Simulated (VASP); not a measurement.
# FeSi2 (Linzhiite) (P4/mmm) in VASP: a series of runs

Runs on FeSi2 (Linzhiite). Level: r2SCAN. Tasks: single point.

Program: VASP 6.6.1. These are calculated values, not measurements. Logs are shortened: lines on timing, memory, paths and dates and some standing lists are left out, and cuts for length are marked.

## 1. Starting point

Symmetry: P4/mmm, No. 123, tetragonal system. The conventional cell has a = 2.684 Å, b = 2.684 Å, c = 5.128 Å, α = 90.00°, β = 90.00°, γ = 90.00°. Fe (site symmetry 4/mmm) has 8 Si at 2.35 Å and 4 Fe at 2.68 Å as nearest neighbours. Si (site symmetry 4mm) has 4 Fe at 2.35 Å and 5 Si at 2.36 to 2.68 Å as nearest neighbours.

## 2. Single point, r2SCAN, collinear spin, ferromagnetic start

File INCAR:

```
  PREC = Accurate
  ENCUT = 450
  EDIFF = 1E-6
  ISMEAR = 0
  SIGMA = 0.05
  LREAL = False
  LASPH = True
  NELM = 100
  ALGO = Normal
  ISIF = 2
  LWAVE = False
  LCHARG = False
  ISPIN = 2
  MAGMOM = 3 0 0
  LORBIT = 11
  LMAXMIX = 4
  METAGGA = R2SCAN
  LMIXTAU = True
  NBANDS = 19
  ADDGRID = False
```

File KPOINTS:

```
regular mesh
0
Gamma
  4 4 2
```

File POSCAR:

```
FeSi2
1.0
    2.6840000000      0.0000000000      0.0000000000
    0.0000000000      2.6840000000      0.0000000000
    0.0000000000      0.0000000000      5.1280000000
Fe Si
1 2
Direct
    0.0068590000      0.0204640000     -0.0048590000
    0.4922930000      0.4837960000      0.7126410000
    0.5107380000      0.4855670000      0.2782310000
```

Potentials or basis: VASP PAW PBE potentials, release 64 (Fe, Si).

Launch:

```
cat potpaw_PBE.64/Fe/POTCAR potpaw_PBE.64/Si/POTCAR > POTCAR
mpirun -np 1 vasp_std > vasp.out
```

OUTCAR:

```text
PREC = Accurate
   ENCUT = 450
   EDIFF = 1E-6
   ISMEAR = 0
   LREAL = False
   LASPH = True
   NELM = 100
   ISIF = 2
   ISPIN = 2
   LORBIT = 11
   METAGGA = R2SCAN

 Found     20 irreducible k-points:

 Following reciprocal coordinates:
            Coordinates               Weight
  0.000000  0.000000  0.000000      1.000000
  0.250000  0.000000  0.000000      2.000000
  0.000000  0.250000  0.000000      2.000000
  0.500000  0.000000  0.000000      1.000000
  0.000000  0.500000  0.000000      1.000000
  0.250000  0.250000  0.000000      2.000000
   k-points           NKPTS =     20   k-points in BZ     NKDIM =     20   number of bands    NBANDS=     19
   number of dos      NEDOS =    301   number of ions     NIONS =      3
   total plane-waves  NPLWV =  14400
   dimension x,y,z NGX =    20 NGY =   20 NGZ =   36
   dimension x,y,z NGXF=    40 NGYF=   40 NGZF=   72
   ions per type =               1   2
   NGX,Y,Z   is equivalent  to a cutoff of  12.39, 12.39, 11.67 a.u.
   NGXF,Y,Z  is equivalent  to a cutoff of  24.78, 24.78, 23.34 a.u.
 SYSTEM =  unknown system
   PREC   = accura    normal or accurate (medium, high low for compatibility)
   ISTART =      0    job   : 0-new  1-cont  2-samecut
   ICHARG =      2    charge: 1-file 2-atom 10-const
   ISPIN  =      2    spin polarized calculation?
   LNONCOLLINEAR =      F non collinear calculations
   LSORBIT =      F    spin-orbit coupling
   LASPH  =      T    aspherical Exc in radial PAW
   ENCUT  =  450.0 eV  33.07 Ry    5.75 a.u.   4.64  4.64  8.87*2*pi/ulx,y,z
   NELM   =    100;   NELMIN=  2; NELMDL= -5     # of ELM steps
   EDIFF  = 0.1E-05   stopping-criterion for ELM
[... 8 lines left out ...]
   TEBEG  =    0.0;   TEEND  =   0.0 temperature during run
   PSTRESS=    0.0 pullay stress
   NELECT =      16.0000    total number of electrons
   NUPDOWN=      -1.0000    fix difference up-down
   EMIN   =  10.00;   EMAX   =-10.00  energy-range for DOS
   EFERMI =   0.00;   METHOD = LEGACY
   ISMEAR =     0;   SIGMA  =   0.05  broadening in eV -4-tet -1-fermi 0-gaus
   EFERMI_NEDOS =   21; number of points for ismear=-14 and -15
   IALGO  =     38    algorithm
   IMIX   =      4    mixing-type and parameters
     AMIX     =   0.40;   BMIX     =  1.00
     AMIX_MAG =   1.60;   BMIX_MAG =  1.00
  volume/ion in A,a.u.               =      12.31        83.10
  Fermi-wavevector in a.u.,A,eV,Ry     =   1.238636  2.340683 20.874330  1.534220
  Thomas-Fermi vector in A             =   2.373153
   LORBIT       =     11    0 simple, 1 ext, 2 COOP (PROOUT), +10 PAW based schemes
   METAGGA = R2SCAN    functional components
   LHFCALC =     F    Hartree Fock is set to
   AEXX    =    0.0000 exact exchange contribution
   IVDW    =     0    specifies the selected vdW correction
   LEPSILON=     F    determine dielectric tensor
   LRPA    =     F    only Hartree local field effects (RPA)
 spin polarized calculation
 Gauss-broadening in eV      SIGMA  =   0.05
  energy-cutoff  :      450.00
  volume of cell :       36.94
 maximum number of plane-waves:       821
 NGX is ok and might be reduce to    20
   NGX =  9   NGY =  9   NGZ = 17

 number of electron      15.9999997 magnetization       0.3748653

 Free energy of the ion-electron system (eV)
  ---------------------------------------------------
  ext. energy  EPLUGINS =         0.00000000
  ---------------------------------------------------
  free energy    TOTEN  =       -32.23085910 eV

  energy without entropy =      -32.23061532  energy(sigma->0) =      -32.23073721

 E-fermi :   9.9097     XC(G=0): -12.8200

 val. band max:        9.8446804009   @ k =   0.5000   0.5000   0.5000
 cond. band min:       9.9822117901   @ k =  -0.2500   0.5000   0.0000
 fundamental gap:      0.1375313893
 Fermi energy:         9.9097293613

 spin component 1

 k-point     1 :       0.0000    0.0000    0.0000
  band No.  band energies     occupation
      1      -4.7480      1.00000
      2       0.3746      1.00000
      3       1.5336      1.00000
      4       6.3648      1.00000
      5       7.9107      1.00000
      6       8.3761      1.00000
[... 11 lines left out ...]
     18      21.9314      0.00000
     19      25.2789      0.00000

 k-point     2 :       0.2500    0.0000    0.0000
  band No.  band energies     occupation
      1      -3.4434      1.00000
      2       1.2926      1.00000
      3       2.7693      1.00000
      4       5.6235      1.00000
      5       7.4016      1.00000
      6       7.5735      1.00000
[... 11 lines left out ...]
     18      23.7633      0.00000
     19      26.8086      0.00000

 k-point     3 :       0.0000    0.2500    0.0000
  band No.  band energies     occupation
      1      -3.4440      1.00000
      2       1.2968      1.00000
      3       2.7665      1.00000
      4       5.6184      1.00000
      5       7.4321      1.00000
      6       7.5819      1.00000
[... 11 lines left out ...]
     18      23.7265      0.00000
     19      26.8567      0.00000

 k-point     4 :       0.5000    0.0000    0.0000
  band No.  band energies     occupation
      1      -0.5534      1.00000
      2       1.5740      1.00000
      3       2.8060      1.00000
      4       5.1300      1.00000
      5       5.9436      1.00000
      6       6.6700      1.00000
[... 11 lines left out ...]
     18      25.5564      0.00000
     19      26.2176      0.00000

 k-point     5 :       0.0000    0.5000    0.0000
  band No.  band energies     occupation
      1      -0.5562      1.00000
      2       1.5749      1.00000
      3       2.8221      1.00000
      4       5.1205      1.00000
      5       5.9503      1.00000
      6       6.6846      1.00000
[... 11 lines left out ...]
     18      25.7664      0.00000
     19      26.0287      0.00000

 k-point     6 :       0.2500    0.2500    0.0000
  band No.  band energies     occupation
      1      -2.1889      1.00000
      2       2.2130      1.00000
      3       3.7310      1.00000
      4       6.2111      1.00000
      5       6.6936      1.00000
      6       6.8780      1.00000
[... 11 lines left out ...]
     18      23.8177      0.00000
     19      27.3353      0.00000

 [... further k-points ...]

 spin component 2

 k-point     1 :       0.0000    0.0000    0.0000
  band No.  band energies     occupation
      1      -4.7086      1.00000
      2       0.3361      1.00000
      3       1.6210      1.00000
      4       7.0121      1.00000
      5       8.4168      1.00000
      6       8.6567      1.00000
[... 11 lines left out ...]
     18      21.9665      0.00000
     19      25.3065      0.00000

 k-point     2 :       0.2500    0.0000    0.0000
  band No.  band energies     occupation
      1      -3.4001      1.00000
      2       1.2688      1.00000
      3       2.8496      1.00000
      4       5.8937      1.00000
      5       7.5624      1.00000
      6       8.0955      1.00000
[... 11 lines left out ...]
     18      23.7857      0.00000
     19      26.8346      0.00000

 k-point     3 :       0.0000    0.2500    0.0000
  band No.  band energies     occupation
      1      -3.4010      1.00000
      2       1.2726      1.00000
      3       2.8473      1.00000
      4       5.8889      1.00000
      5       7.5899      1.00000
      6       8.1061      1.00000
[... 11 lines left out ...]
     18      23.7488      0.00000
     19      26.8787      0.00000

 k-point     4 :       0.5000    0.0000    0.0000
  band No.  band energies     occupation
      1      -0.4970      1.00000
      2       1.6281      1.00000
      3       2.8482      1.00000
      4       5.1556      1.00000
      5       5.8973      1.00000
      6       7.1625      1.00000
[... 11 lines left out ...]
     18      25.5596      0.00000
     19      26.2432      0.00000

 k-point     5 :       0.0000    0.5000    0.0000
  band No.  band energies     occupation
      1      -0.5015      1.00000
      2       1.6307      1.00000
      3       2.8621      1.00000
      4       5.1518      1.00000
      5       5.9053      1.00000
      6       7.1697      1.00000
[... 11 lines left out ...]
     18      25.7751      0.00000
     19      26.0446      0.00000

 k-point     6 :       0.2500    0.2500    0.0000
  band No.  band energies     occupation
      1      -2.1457      1.00000
      2       2.2040      1.00000
      3       3.8047      1.00000
      4       6.5100      1.00000
      5       6.8647      1.00000
      6       6.9676      1.00000
[... 11 lines left out ...]
     18      23.7831      0.00000
     19      27.4068      0.00000

 [... further k-points ...]

------------------------ aborting loop because EDIFF is reached ----------------------------------------

  FORCE on cell =-STRESS in cart. coord.  units (eV):
  Direction    XX          YY          ZZ          XY          YZ          ZX
  --------------------------------------------------------------------------------------
  -------------------------------------------------------------------------------------
  Total       -0.1567167     -0.1784683     -0.2329302      0.0473342     -0.0315637     -0.2522004
  in kB       -6.7969297     -7.7403140    -10.1023716      2.0529214     -1.3689450    -10.9381378
  external PRESSURE =      -8.2132051 kB  Pullay stress =       0.0000000 kB

 VOLUME and BASIS-vectors are now :
 -----------------------------------------------------------------------------
  energy-cutoff  :      450.00
  volume of cell :       36.94
      direct lattice vectors                 reciprocal lattice vectors
     2.684000000  0.000000000  0.000000000     0.372578241  0.000000000  0.000000000
     0.000000000  2.684000000  0.000000000     0.000000000  0.372578241  0.000000000
     0.000000000  0.000000000  5.128000000     0.000000000  0.000000000  0.195007800

 POSITION                                       TOTAL-FORCE (eV/Angst)
 -----------------------------------------------------------------------------------
      0.01841      0.05493      5.10308        -0.115404     -0.741618      0.035160
      1.32131      1.29851      3.65442         0.163414      0.383565      1.666903
      1.37082      1.30326      1.42677        -0.048010      0.358052     -1.702063
 -----------------------------------------------------------------------------------
    total drift:                               -0.000340      0.000061      0.000717

  FREE ENERGIE OF THE ION-ELECTRON SYSTEM (eV)
  ---------------------------------------------------
  free  energy   TOTEN  =       -32.2308590980 eV

  energy  without entropy=      -32.2306153228  energy(sigma->0) =      -32.23073721

 total charge

# of ion       s       p       d       tot
------------------------------------------
    1        0.450   0.686   6.630   7.765
    2        0.721   0.932   0.000   1.654
    3        0.721   0.932   0.000   1.653
--------------------------------------------------
tot          1.892   2.550   6.630  11.072

 magnetization (x)

# of ion       s       p       d       tot
------------------------------------------
    1       -0.002  -0.010   0.353   0.341
    2       -0.003   0.004   0.000   0.000
    3       -0.003   0.004   0.000   0.000
--------------------------------------------------
tot         -0.009  -0.002   0.353   0.341
```

It took 43 s on 1 thread of Intel Xeon 6975P-C (Granite Rapids), shared host; peak memory 0.16 GiB.

The run converged, but some of its settings lie outside the range that counts as converged, so its numbers aren't taken as properties of the crystal.

Results:

```yaml
Free_energy: -32.2309 eV
Pressure: -0.8 GPa
Largest_force: 1.740 eV/Å
Band_gap_on_the_k_mesh: none (metal or under the smearing width)
Net_moment: 0.37 μB per cell
Site_moments: Fe +0.34; Si +0.00 μB
Valence_electrons_inside_the_program's_atomic_spheres: Fe 7.76; Si 1.65
```

Caveat: the k mesh is coarse (spacing up to 0.61 Å⁻¹), so the values aren't converged; the PAW data sets were made with another functional, which shifts forces and pressure a little.

## 3. Single point, r2SCAN, collinear spin, ferromagnetic start

Edit INCAR of step 2 so:

```diff
@@ -4,3 +4,3 @@
   ISMEAR = 0
-  SIGMA = 0.05
+  SIGMA = 0.5
   LREAL = False
```

KPOINTS is that of step 2.

File POSCAR:

```
FeSi2
1.0
    2.6840000000      0.0000000000      0.0000000000
    0.0000000000      2.6840000000      0.0000000000
    0.0000000000      0.0000000000      5.1280000000
Fe Si
1 2
Direct
    0.0000000000      0.0000000000      0.0000000000
    0.5000000000      0.5000000000      0.7300000000
    0.5000000000      0.5000000000      0.2700000000
```

Potentials or basis: VASP PAW PBE potentials, release 64 (Fe, Si).

Launch:

```
cat potpaw_PBE.64/Fe/POTCAR potpaw_PBE.64/Si/POTCAR > POTCAR
mpirun -np 1 vasp_std > vasp.out
```

It took 27 s on 1 thread of Intel Xeon 6975P-C (Granite Rapids), shared host; peak memory 0.16 GiB.

The run converged, but some of its settings lie outside the range that counts as converged, so its numbers aren't taken as properties of the crystal.

What came out:

* Free energy: -32.4690 eV
* Pressure: 0.3 GPa
* Largest force: 0.080 eV/Å
* Band gap on the k mesh: none (metal or under the smearing width)
* Net moment: 0.29 μB per cell
* Site moments: Fe +0.31; Si -0.00 μB
* Valence electrons inside the program's atomic spheres: Fe 7.89; Si 1.64

Caveat: the k mesh is coarse (spacing up to 0.61 Å⁻¹), so the values aren't converged; the PAW data sets were made with another functional, which shifts forces and pressure a little.

## 4. The reference run

An earlier run on the cell as given: functional PBEsol; potentials or basis VASP PAW PBE potentials, release 64 (Fe, Si); cutoff 520 eV; k mesh 10 × 10 × 5; occupations fermi-dirac, width 0.05 eV; collinear spin, ferromagnetic start; starting moments [3.0, 0.0, 0.0] μB.

* Pressure: -1.2 GPa
* Largest force: 0.272 eV/Å
* Band gap on the k mesh: none (metal or under the smearing width)
* Net moment: 0.00 μB per cell
* Valence electrons inside the program's atomic spheres: Fe 7.88; Si 1.63
